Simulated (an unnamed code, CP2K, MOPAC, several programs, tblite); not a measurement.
## CaHBr (P4/nmm) from semi-empirical methods to plane-wave DFT

CaHBr (started from an entry of an open crystallographic database) with hydrogen sites as listed, relaxed with r2SCAN+rVV10 in the unnamed code, was computed with several methods. The symmetry is P4/nmm (No. 129, tetragonal); a = 3.834 Å, c = 7.867 Å in the conventional setting, 19.27 Å³ an atom. Ca is surrounded by 4 H at 2.31 Å and 4 Br at 3.01 Å; H is surrounded by 4 Ca at 2.31 Å; Br is surrounded by 4 Ca at 3.01 Å. (Simulation; spin polarisation is off.)

```yaml
crystal:
  lattice:
    - [3.83415, 0.00000, 0.00000]
    - [0.00000, 3.83415, 0.00000]
    - [0.00000, 0.00000, 7.86679]
  atoms:
    - { symbol: Ca, position: [0.00000, 0.50000, 0.16377] }
    - { symbol: Ca, position: [0.50000, 0.00000, 0.83623] }
    - { symbol: H, position: [0.00000, 0.00000, 0.00000] }
    - { symbol: H, position: [0.50000, 0.50000, 0.00000] }
    - { symbol: Br, position: [0.00000, 0.50000, 0.66992] }
    - { symbol: Br, position: [0.50000, 0.00000, 0.33008] }
```

Gaps and times are for a single point on this cell; volume and bulk modulus come from each method's own relaxation or energy curve at fixed shape, which is too stiff where a cell has free coordinates or axes. Times are rough, from shared hosts (Arm Neoverse V2), and each method has its own mesh and cell size. A double dagger marks a value from a curve with shape and coordinates held. A star marks a curve whose lowest point is an end point. PM6 (MOPAC), PM7 (MOPAC), GFN1-xTB (tblite), GFN2-xTB (tblite) treat a cluster of cells at its zone centre, which samples few k points: where these miss a band edge, the gap comes out too large for that reason alone. Gaps from k meshes are read at a limited set of points (mesh, symmetry points, PBE's band edges), so each method's own least gap may be somewhat smaller. xTB and the PM methods were fitted mostly to molecules, and can miss a solid's gap by electronvolts. Minimal bases can be far off for gaps. Curves at held shape can't give the bulk modulus of a layered or molecular crystal, so none is listed. d marks a direct gap, i an indirect one (no mark: not told apart), a dash a value that wasn't computed or didn't pass its checks.

```tsv
method	kind	gap (eV)	own volume (Å³/atom)	bulk modulus (GPa)	atoms computed	processor time
light PBE (260 eV, its own mesh)	light plane-wave	3.96 d	19.97‡	–	6	1.6 s
PM7 (MOPAC)	semi-empirical	7.84	21.01*‡	–	54	–
GFN1-xTB (tblite)	tight binding	3.90	17.68‡	–	54	–
PM6 (MOPAC)	semi-empirical	5.75	–	–	54	–
GFN2-xTB (tblite)	tight binding	5.00	18.69‡	–	54	–
PBE	semilocal	3.90 d	–	–	6	5.8 s
PBE/SZV (CP2K)	small basis	1.89 i	–	–	6	–
PBE/DZVP (CP2K)	small basis	4.09 d	19.89‡	–	6	–
r2SCAN	semilocal	4.45 d	–	–	6	13 s
```

Against r2SCAN (4.45 eV) the nearest gap at the points sampled is that of PBE/DZVP (CP2K) (-0.36 eV) and the farthest that of PM7 (MOPAC) (+3.39 eV). r2SCAN is only a yardstick of convenience: semilocal gaps usually lie below measured ones, which GLLB-SC and hybrids aim to mend.

Runs without a result: GLLB-SC (GPAW) (single point).

Spin-orbit coupling is left out.
